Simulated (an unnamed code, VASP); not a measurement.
This is a calculation of InP for the unnamed code.

input.yaml

```yaml
crystal:
  lattice:
    - [0.0, 2.9305, 2.9305]
    - [2.9305, 0.0, 2.9305]
    - [2.9305, 2.9305, 0.0]
  atoms:
    - { symbol: In, position: [0.0, 0.0, 0.0] }
    - { symbol: P, position: [0.75, 0.75, 0.75] }
hamiltonian:
  xc: pbesol
  pseudopotentials: { kind: paw }
kpoints:
  mp_grid: { grid: [8, 8, 8] }
scf:
  occupations: { method: gaussian, width: 0.02 }
output:
  forces: true
  stress: true
  eigenvalues: true
```

Potentials or basis: unnamed-code PAW.

Command:

```bash
$ dft run input.yaml --threads 2 --pin off --max-ram 5632MiB --backend cpu --events-out ev --progress --plain --runs-dir out
```

Q: Translate it to VASP 6.6.1. Potentials there: VASP PAW PBE potentials, release 64 (In, P).

A: As run (the cutoff follows the program's own potentials):

File run.py:

```python
from ase.calculators.vasp import Vasp
from ase.dft.bandgap import bandgap
from ase.io import read

atoms = read('InP.xyz')
calc = Vasp(
    directory='calc',
    xc='pbesol',
    pp='PBE',
    setups='minimal',
    prec='Accurate',
    encut=500,
    ediff=1e-06,
    ismear=0,
    sigma=0.02,
    lreal=False,
    lasph=True,
    nelm=80,
    algo='Normal',
    isif=2,
    lwave=False,
    lcharg=False,
    kpts=[8, 8, 8],
    gamma=True,
    nbands=11,
)
atoms.calc = calc

print('energy (eV):', atoms.get_potential_energy())
print('free energy (eV):', atoms.get_potential_energy(force_consistent=True))
print('forces (eV/A):')
print(atoms.get_forces())
print('stress (eV/A^3, Voigt):', atoms.get_stress())
print('Fermi level (eV):', calc.get_fermi_level())
gap, top, bottom = bandgap(calc)
print('band gap (eV):', gap, 'from (spin, k, band)', top, 'to', bottom)
```

InP.xyz

```xyz
2
Lattice="0.0000000000 2.9305000000 2.9305000000 2.9305000000 0.0000000000 2.9305000000 2.9305000000 2.9305000000 0.0000000000" Properties=species:S:1:pos:R:3 pbc="T T T"
In     0.0000000000      0.0000000000      0.0000000000
P      4.3957500000      4.3957500000      4.3957500000
```

Potentials or basis: VASP PAW PBE potentials, release 64 (In, P).

The run is started by

```bash
$ python run.py
```

Both were run:

|  | VASP | unnamed code | unnamed code less VASP |
| --- | --- | --- | --- |
| gap on the k mesh at the Fermi level (eV) | 0.68 | 0.62 | -0.063 |
| least direct gap on the mesh (eV) | 0.68 | 0.62 | -0.063 |
| pressure (GPa) | 2.6 | 0.6 | -2.05 |

The two sets of potentials don't hold the same shells in valence.

Caveats: spin-orbit coupling is left out, which moves the levels of the heavy elements; the PAW data sets were made with another functional, which shifts forces and pressure a little (VASP); the PAW data sets come from PBE, with cores solved anew for the run's functional, which leaves a small shift of forces and pressure (unnamed code).

Run times:

|  | unnamed code | VASP |
| --- | --- | --- |
| wall time | 1.1 s | not given |
| run on | 2 threads | 1 core |
| processor | Intel Xeon at 2.7 GHz | AMD EPYC 9R14 (Zen 4) |
| launch command | `dft run input.yaml --threads 2 --pin off --max-ram 5632MiB --backend cpu --events-out ev --progress --plain --runs-dir out` | `python run.py` |

Each time is that of a single run on a host shared with other jobs, which can slow it. A time includes anything else that the run computed. The unnamed code was a development build.
